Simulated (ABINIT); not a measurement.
# MnAlGe (P4/nmm) in ABINIT: single point with PBEsol

Aim: the single point of MnAlGe with PBEsol.

All numbers are computed with ABINIT 10.8.3 (patched build); they aren't measurements. Logs are shortened: lines on timing, memory, paths and dates and some standing lists are left out, and cuts for length are marked. The log counts tension as positive stress, the text compression.

### 1 Starting point

It takes space group P4/nmm (No. 129, tetragonal). Conventional cell: a = 3.914 Å, b = 3.914 Å, c = 5.933 Å, α = 90.00°, β = 90.00°, γ = 90.00°. Ge (site symmetry 4mm) has 4 Mn at 2.57 Å and 5 Al at 2.65 to 2.77 Å as nearest neighbours. Mn (site symmetry -4m2) has 4 Al at 2.54 Å and 4 Ge at 2.57 Å and 4 Mn at 2.77 Å as nearest neighbours. Al (site symmetry 4mm) has 4 Mn at 2.54 Å and 5 Ge at 2.65 to 2.77 Å as nearest neighbours.

### 2 Single point, PBEsol, collinear spin, ferromagnetic start

Input file run.abi:

```
pp_dirpath "./"
pseudos "Ge.GGA_PBE-JTH.xml, Mn.GGA_PBE-JTH.xml, Al.GGA_PBE-JTH.xml"

acell 7.3963880518 7.3963880518 11.2117450974
rprim
     1.0000000000     0.0000000000     0.0000000000
     0.0000000000     1.0000000000     0.0000000000
     0.0000000000     0.0000000000     1.0000000000
ntypat 3
znucl 32 25 13
natom 6
typat 1 1 2 2 3 3
xred
     0.0000000000     0.5000000000     0.7200000000
     0.5000000000     0.0000000000     0.2800000000
     0.5000000000     0.5000000000     0.0000000000
     0.0000000000     0.0000000000     0.0000000000
     0.0000000000     0.5000000000     0.2730000000
     0.5000000000     0.0000000000     0.7270000000

ecut 26.0
pawecutdg 48.0
pawxcdev 0

kptopt 1
ngkpt 7 7 5
nshiftk 1
shiftk 0.0 0.0 0.0

ixc -116133

nband 41
occopt 3
tsmear 0.00183747

nsppol 2
spinat
     0.0000000000     0.0000000000     0.0000000000
     0.0000000000     0.0000000000     0.0000000000
     0.0000000000     0.0000000000     5.0000000000
     0.0000000000     0.0000000000     5.0000000000
     0.0000000000     0.0000000000     0.0000000000
     0.0000000000     0.0000000000     0.0000000000

nstep 100
tolvrs 1.0e-9

iomode 3
prtwf 0
prteig 0
prtebands 0
enunit 1
prtden 1
prtvha 1
prtvclmb 1
prtpot 1
```

Potentials or basis: JTH PAW PBE v2.0.

Command:

```console
$ mpirun --bind-to none -np 4 abinit run.abi > log 2>&1
```

run.abo:

```text
.Version 10.8.3 of ABINIT
 Symmetries : space group P4/n m m (#129); Bravais tP (primitive tetrag.)
================================================================================
 Values of the parameters that define the memory need of the present run
     intxc =       0    ionmov =       0      iscf =      17    lmnmax =      18
     lnmax =       6     mgfft =      54  mpssoang =       3    mqgrid =    3497
     natom =       6  nloc_mem =       2    nspden =       2   nspinor =       1
    nsppol =       2      nsym =      16    n1xccc =       1    ntypat =       3
    occopt =       3   xclevel =       2
       mpw =        3921          nfft =       69984          nkpt =          30
Pmy_natom=         2
 PAW method is used; the additional fine FFT grid is defined by:
   mgfftf=        72    nfftf =    165888
================================================================================
================================================================================

--------------------------------------------------------------------------------
------------- Echo of variables that govern the present computation ------------
--------------------------------------------------------------------------------
 -outvars: echo values of preprocessed input variables --------
            acell      7.3963880518E+00  7.3963880518E+00  1.1211745097E+01 Bohr
              amu      7.26100000E+01  5.49380500E+01  2.69815390E+01
             ecut      2.60000000E+01 Hartree
           enunit           1
              ixc     -116133
         kptrlatt        7    0    0      0    7    0      0    0    5
          kptrlen      5.17747164E+01
            natom           6
            nband          41
            ngfft          36      36      54
          ngfftdg          48      48      72
             nkpt          30
           nspden           2
           nsppol           2
            nstep         100
             nsym          16
           ntypat           3
           occopt           3
        pawecutdg      4.80000000E+01 Hartree
         pawxcdev           0
        prtebands           0
           prteig           0
           prtpot           1
         prtvclmb           1
           prtvha           1
            prtwf           0
          spgroup         129
           spinat      0.0000000000E+00  0.0000000000E+00  0.0000000000E+00
                       0.0000000000E+00  0.0000000000E+00  0.0000000000E+00
                       0.0000000000E+00  0.0000000000E+00  5.0000000000E+00
                       0.0000000000E+00  0.0000000000E+00  5.0000000000E+00
                       0.0000000000E+00  0.0000000000E+00  0.0000000000E+00
                       0.0000000000E+00  0.0000000000E+00  0.0000000000E+00
           tolvrs      1.00000000E-09
           tsmear      1.83747000E-03 Hartree
            typat      1  1  2  2  3  3
           useylm           1
           xangst      0.0000000000E+00  1.9569999987E+00  4.2717599971E+00
                       1.9569999987E+00  0.0000000000E+00  1.6612399989E+00
                       1.9569999987E+00  1.9569999987E+00  0.0000000000E+00
                       0.0000000000E+00  0.0000000000E+00  0.0000000000E+00
                       0.0000000000E+00  1.9569999987E+00  1.6197089989E+00
                       1.9569999987E+00  0.0000000000E+00  4.3132909971E+00
            xcart      0.0000000000E+00  3.6981940259E+00  8.0724564701E+00
                       3.6981940259E+00  0.0000000000E+00  3.1392886273E+00
                       3.6981940259E+00  3.6981940259E+00  0.0000000000E+00
                       0.0000000000E+00  0.0000000000E+00  0.0000000000E+00
                       0.0000000000E+00  3.6981940259E+00  3.0608064116E+00
                       3.6981940259E+00  0.0000000000E+00  8.1509386858E+00
             xred      0.0000000000E+00  5.0000000000E-01  7.2000000000E-01
                       5.0000000000E-01  0.0000000000E+00  2.8000000000E-01
                       5.0000000000E-01  5.0000000000E-01  0.0000000000E+00
                       0.0000000000E+00  0.0000000000E+00  0.0000000000E+00
                       0.0000000000E+00  5.0000000000E-01  2.7300000000E-01
                       5.0000000000E-01  0.0000000000E+00  7.2700000000E-01
            znucl       32.00000   25.00000   13.00000

================================================================================

 chkinp: Checking input parameters for consistency.

================================================================================
[... 163 lines left out ...]
       0.000000000000      0.000000000000      0.000000000000
       0.000000000000      0.500000000000      0.273000000000
       0.500000000000      0.000000000000      0.727000000000
 rms dE/dt=  5.7825E-02; max dE/dt=  1.7347E-01; dE/dt below (all hartree)
    1       0.000000000000      0.000000000000      0.000683837803
    2       0.000000000000      0.000000000000     -0.000683837803
    3       0.000000000000      0.000000000000      0.000000000000
    4       0.000000000000      0.000000000000      0.000000000000
    5       0.000000000000      0.000000000000     -0.173474963576
    6       0.000000000000      0.000000000000      0.173474963576

 cartesian coordinates (angstrom) at end:
    1      0.00000000000000     1.95699999867625     4.27175999710020
    2      1.95699999867625     0.00000000000000     1.66123999887230
    3      1.95699999867625     1.95699999867625     0.00000000000000
    4      0.00000000000000     0.00000000000000     0.00000000000000
    5      0.00000000000000     1.95699999867625     1.61970899890049
    6      1.95699999867625     0.00000000000000     4.31329099707201

 cartesian forces (hartree/bohr) at end:
    1      0.00000000000000     0.00000000000000    -0.00006099298518
    2      0.00000000000000     0.00000000000000     0.00006099298518
    3      0.00000000000000    -0.00000000000000    -0.00000000000000
    4     -0.00000000000000     0.00000000000000    -0.00000000000000
    5      0.00000000000000     0.00000000000000     0.01547261038036
    6      0.00000000000000     0.00000000000000    -0.01547261038036
 frms,max,avg= 5.1575769E-03 1.5472610E-02   0.000E+00  0.000E+00  0.000E+00 h/b

 cartesian forces (eV/Angstrom) at end:
    1      0.00000000000000     0.00000000000000    -0.00313638540147
    2      0.00000000000000     0.00000000000000     0.00313638540147
    3      0.00000000000000    -0.00000000000000    -0.00000000000000
    4     -0.00000000000000     0.00000000000000    -0.00000000000000
    5      0.00000000000000     0.00000000000000     0.79563361555353
    6      0.00000000000000     0.00000000000000    -0.79563361555353
 frms,max,avg= 2.6521327E-01 7.9563362E-01   0.000E+00  0.000E+00  0.000E+00 e/A
 length scales=  7.396388051800  7.396388051800 11.211745097400 bohr
              =  3.913999997352  3.913999997352  5.932999995972 angstroms
 Fermi (or HOMO) energy (eV) =   9.38982   Average Vxc (eV)= -10.99760
 Eigenvalues (   eV  ) for nkpt=  30  k points, SPIN UP:
 kpt#   1, nband= 41, wtk=  0.00408, kpt=  0.0000  0.0000  0.0000 (reduced coord)
 -70.37810  -70.35124  -39.35811  -39.35811  -39.23459  -39.23459  -39.18894  -39.15885
 -15.04199  -15.03752  -15.03663  -15.03341  -14.99558  -14.99558  -14.98944  -14.98944
 -14.98398  -14.97838   -2.62675    0.14375    2.98518    4.10929    5.63940    5.63940
   6.52949    6.84606    6.84606    7.64982    7.73600    8.00118    8.05309    8.05309
   8.60664    9.81560   10.09854   12.12625   12.12625   12.70275   13.33441   13.37737
  13.57138
 prteigrs : prtvol=0 or 1, do not print more k-points.

 Eigenvalues (   eV  ) for nkpt=  30  k points, SPIN DOWN:
 kpt#   1, nband= 41, wtk=  0.00408, kpt=  0.0000  0.0000  0.0000 (reduced coord)
 -68.48234  -68.45359  -37.49539  -37.49539  -37.36092  -37.36052  -37.36052  -37.32776
 -15.05253  -15.05047  -15.04842  -15.04505  -15.00473  -15.00473  -14.99860  -14.99860
 -14.99613  -14.99050   -2.59538    0.13871    3.15965    4.87768    6.53734    6.53734
   6.87530    6.87530    7.41167    8.21849    8.66227    8.67741    9.78541    9.78541
  10.07473   10.85664   11.00975   12.91565   12.91565   13.33126   13.64736   13.73903
  13.78922
 prteigrs : prtvol=0 or 1, do not print more k-points.

--- !EnergyTerms
iteration_state     : {dtset: 1, }
comment             : Components of total free energy in Hartree
kinetic             :  4.05864506040765E+01
hartree             :  1.17221190812452E+02
xc                  : -1.43142770637513E+01
Ewald energy        : -2.19299533946919E+02
psp_core            :  9.69400667146064E+00
local_psp           : -3.18573080258649E+02
PAW spherical_terms : -2.01747356261112E+01
internal            : -4.04859978807442E+02
'-kT*entropy'       : -9.74007961731062E-04
total_energy        : -4.04860952815404E+02
total_energy_eV     : -1.10168277629758E+04
...

--- !EnergyTermsDC
iteration_state     : {dtset: 1, }
comment             : '"Double-counting" decomposition of free energy'
band_energy         : -3.24920723740247E+01
Ewald energy        : -2.19299533946919E+02
psp_core            :  9.69400667146064E+00
xc_dc               : -1.13595245187577E+02
PAW spherical_terms : -4.91671359981562E+01
internal            : -4.04859980835217E+02
'-kT*entropy'       : -9.74007961731062E-04
total_energy_dc     : -4.04860954843179E+02
total_energy_dc_eV  : -1.10168278181544E+04
...

--- !EnergyTermsWithPAWCore
iteration_state     : {dtset: 1, }
comment             : 'Components of total free energy, including PAW core contributions'
Total energy        : -6.99475701164042E+03
Total energy DC     : -6.99475701366819E+03
Total energy (eV)   : -1.90337034740531E+05
Total energy DC (eV): -1.90337034795710E+05
...

 Cartesian components of stress tensor (hartree/bohr^3)
  sigma(1 1)=  1.46235284E-04  sigma(3 2)=  0.00000000E+00
  sigma(2 2)=  1.46235284E-04  sigma(3 1)=  0.00000000E+00
  sigma(3 3)=  2.22780798E-04  sigma(2 1)=  0.00000000E+00

-Cartesian components of stress tensor (GPa)         [Pressure= -5.0531E+00 GPa]
- sigma(1 1)=  4.30239059E+00  sigma(3 2)=  0.00000000E+00
- sigma(2 2)=  4.30239059E+00  sigma(3 1)=  0.00000000E+00
- sigma(3 3)=  6.55443738E+00  sigma(2 1)=  0.00000000E+00

== END DATASET(S) ==============================================================
================================================================================

 -outvars: echo values of variables after computation  --------
            acell      7.3963880518E+00  7.3963880518E+00  1.1211745097E+01 Bohr
           etotal     -4.0486095484E+02
            fcart      3.5551627799E-32  4.8883488223E-32 -6.0992985177E-05
                       3.5551627799E-32  4.8883488223E-32  6.0992985177E-05
                       3.5551627799E-32 -2.4441744112E-31 -0.0000000000E+00
                      -1.7775813899E-31  4.8883488223E-32 -0.0000000000E+00
                       3.5551627799E-32  4.8883488223E-32  1.5472610380E-02
                       3.5551627799E-32  4.8883488223E-32 -1.5472610380E-02
           strten      1.4623528367E-04  1.4623528367E-04  2.2278079828E-04
                       0.0000000000E+00  0.0000000000E+00  0.0000000000E+00
           xangst      0.0000000000E+00  1.9569999987E+00  4.2717599971E+00
                       1.9569999987E+00  0.0000000000E+00  1.6612399989E+00
                       1.9569999987E+00  1.9569999987E+00  0.0000000000E+00
                       0.0000000000E+00  0.0000000000E+00  0.0000000000E+00
                       0.0000000000E+00  1.9569999987E+00  1.6197089989E+00
                       1.9569999987E+00  0.0000000000E+00  4.3132909971E+00
             xred      0.0000000000E+00  5.0000000000E-01  7.2000000000E-01
                       5.0000000000E-01  0.0000000000E+00  2.8000000000E-01
                       5.0000000000E-01  5.0000000000E-01  0.0000000000E+00
                       0.0000000000E+00  0.0000000000E+00  0.0000000000E+00
                       0.0000000000E+00  5.0000000000E-01  2.7300000000E-01
                       5.0000000000E-01  0.0000000000E+00  7.2700000000E-01
 Calculation completed.
```

Wall time 6.4 min (4 MPI ranks of Intel Xeon Platinum 8259CL at 2.50GHz (Skylake/Cascade Lake), shared host); peak memory 0.96 GiB.

What came out:

- Free energy: -11016.8278 eV
- Pressure: -5.1 GPa
- Largest force: 0.796 eV/Å
- Band gap on the k mesh: none (metal or under the smearing width)
- Net moment: 3.45 μB per cell
- Site moments: Ge -0.05; Mn +1.74; Al -0.02 μB
- Valence electrons inside the program's atomic spheres: Ge 12.38; Mn 13.33; Al 0.77

Forces on the atoms (eV/Å):
```
Ge   0.000  0.000 -0.003
Ge   0.000  0.000  0.003
Mn   0.000  0.000  0.000
Mn   0.000  0.000  0.000
Al   0.000  0.000  0.796
Al   0.000  0.000 -0.796
```

Levels at points of the mesh, in eV from the Fermi level:
Spin up:
```
           k point  band 30  band 31  band 32  band 33  band 34  band 35  band 36  band 37  band 38  band 39
(0.00, 0.00, 0.00)    -1.39    -1.34    -1.34    -0.78     0.43     0.71     2.74     2.74     3.31     3.94
```
Spin down:
```csv
k point,band 26,band 27,band 28,band 29,band 30,band 31,band 32,band 33,band 34,band 35
"(0.00, 0.00, 0.00)",-2.51,-1.98,-1.17,-0.73,-0.71,0.40,0.40,0.68,1.47,1.62
```

Caveat: the PAW data sets were made with another functional, which shifts forces and pressure a little; the moment fell far below its start of 5 μB, so a state of higher moment may lie lower in energy.
